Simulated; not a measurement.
A first try at a frozen displacement of one atom of C, space group C2/m, using the program's Python interface.

`c.py`
```python
# -*- coding: utf-8 -*-
"""Frozen displacement of one atom in C."""

import dft as az
import numpy as np


def main():
    lattice = az.Lattice.of(
        (2.12732, -1.22828, 0.0),
        (2.12732, 1.22828, 0.0),
        (-1.37907, 0.0, 3.50283),
    )
    sites = [
        ("C", (0.83336, 0.83336, 9e-05)),
        ("C", (0.16664, 0.16664, 0.99991)),
    ]
    material = az.Crystal(lattice=lattice)
    for symbol, position in sites:
        material = material.atom(symbol, position)

    inverse = np.linalg.inv(np.array(material.lattice.vectors))
    home = np.array(material.sites[1].position)
    values = np.linspace(-0.1, 0.1, 5)
    energies, pulls = [], []
    for shift in values:
        moved = material.move(1, to=home + shift * inverse[0])
        setup = (
            moved.calculation()
            .functional("r2scan")
            .basis(530)
            .kpoints(spacing=0.2)
            .occupations("fermi_dirac")
            .charge(0.5)
            .scf(max_iterations=80)
            .forces()
        )
        r = setup.run(threads=1).report
        energies.append(r["free_energy_ev"])
        pulls.append(r["forces_ev_ang"][1][0])

    # the force is minus the slope of the free energy
    print("shift (A)   dE (eV)   force along x (eV/A)")
    for shift, e, f in zip(values, energies, pulls):
        print(f"{shift:8.3f} {e - energies[2]:10.5f} {f:12.4f}")
    print(f"stiffness from energies {2 * np.polyfit(values, energies, 2)[0]:.3f}, from forces {-np.polyfit(values, pulls, 1)[0]:.3f} eV/A^2")


if __name__ == "__main__":
    main()
```

```console
$ python c.py
shift (A)   dE (eV)   force along x (eV/A)
  -0.100    0.31007       6.0426
  -0.050    0.07745       3.1765
   0.000    0.00000      -0.0034
   0.050    0.06995      -2.7037
   0.100    0.24752      -4.1966
stiffness from energies 55.302, from forces 52.717 eV/A^2
```

No error stopped it. What is wrong with the input all the same?

The fault: the net charge is wrong for this system. The correction:

```diff
--- before
+++ after
@@ -33,3 +33,2 @@
             .occupations("fermi_dirac")
-            .charge(0.5)
             .scf(max_iterations=80)
```

The mended script runs so:

```console
$ python c.py
shift (A)   dE (eV)   force along x (eV/A)
  -0.100    0.30165       6.2610
  -0.050    0.07258       2.9558
   0.000    0.00000       0.0003
   0.050    0.06750      -2.6427
   0.100    0.25820      -4.9267
stiffness from energies 55.978, from forces 55.948 eV/A^2
```

Reading the output:
- Within a few hundredths of an angstrom the cell has the higher group R-3m; the lower one is a small distortion.
- All periodic images of the atom move with it, so the curvature is one diagonal element of the zone-centre force constants and no normal mode; a positive value doesn't exclude soft modes in which several atoms move.
- It ran for 34 s on 1 thread of Intel(R) Xeon(R) Processor @ 2.30GHz, with other jobs on the host, peak memory 0.64 GiB.
